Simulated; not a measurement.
Energy landscape near a BAs structure

All numbers below come from DFT PBE, scalar-relativistic, plane waves, PAW.

Cutoff 420 eV; k points 10×10×10 on the computed 2-atom cell (Γ-centred); Gaussian smearing, width 0.02 eV; no spin polarisation.

Reference cell:

```xyz
2
Lattice="0.0000 2.3885 2.3885 2.3885 0.0000 2.3885 2.3885 2.3885 0.0000" Properties=species:S:1:pos:R:3 pbc="T T T"
B     0.0000    0.0000    0.0000
As    3.5828    3.5828    3.5827
```

Each variant moves atoms of this cell by the vectors given, if any (Å), and then applies a symmetric strain (tensor components, Cartesian axes). The reference cell isn't relaxed at this level. Energies are per atom at zero smearing, counted from the lowest variant. Pressure is positive in compression.

1. strain (xx yy zz yz xz xy, %) 2.11 -1.50 -1.19 3.00 0.12 0.86; moves: B1 (-0.012, -0.019, 0.020); As2 (0.012, 0.019, -0.020)
2. strain (xx yy zz yz xz xy, %) 1.04 -3.54 0.16 0.82 -3.00 0.10; moves: B1 (-0.040, -0.080, -0.120); As2 (0.040, 0.080, 0.120)
3. strain (xx yy zz yz xz xy, %) -1.54 -1.19 -0.86 0.13 0.50 -0.17; moves: B1 (0.056, 0.244, -0.006); As2 (-0.056, -0.244, 0.006)
4. strain (xx yy zz yz xz xy, %) -0.87 -1.51 -3.91 1.56 2.00 0.19; moves: B1 (0.023, 0.019, 0.003); As2 (-0.023, -0.019, -0.003)
5. strain (xx yy zz yz xz xy, %) -0.21 2.84 1.76 1.26 2.00 1.91; moves: B1 (-0.068, 0.006, 0.073); As2 (0.068, -0.006, -0.073)
6. strain (xx yy zz yz xz xy, %) 3.14 3.14 3.14 0.00 0.00 0.00

```csv
result,ΔE (meV/atom),P (GPa),largest force (eV/Å),gap on mesh (eV)
A,72.8,14.82,1.61,0.43
B,0.0,-8.21,0.00,1.27
C,25.8,4.47,1.07,0.42
D,520.5,17.21,7.52,0
E,978.9,26.18,7.64,0
F,177.3,0.90,3.66,0
```

Task: Which variant gave which result?

Result: A is 4, B is 6, C is 1, D is 2, E is 3, F is 5.

The smearing is narrow for a metal on this mesh.

Run times: 6 timed runs behind this (PBE single point; inputs of 2 atoms) needed 1.5 to 16 s of wall time each (median 14 s), on one thread (processor not recorded). Launch command: `dft run input.yaml --threads 1 --pin off --max-ram 1331MiB --backend cpu --events-out ev --progress --plain --runs-dir out`. The program was a development build.
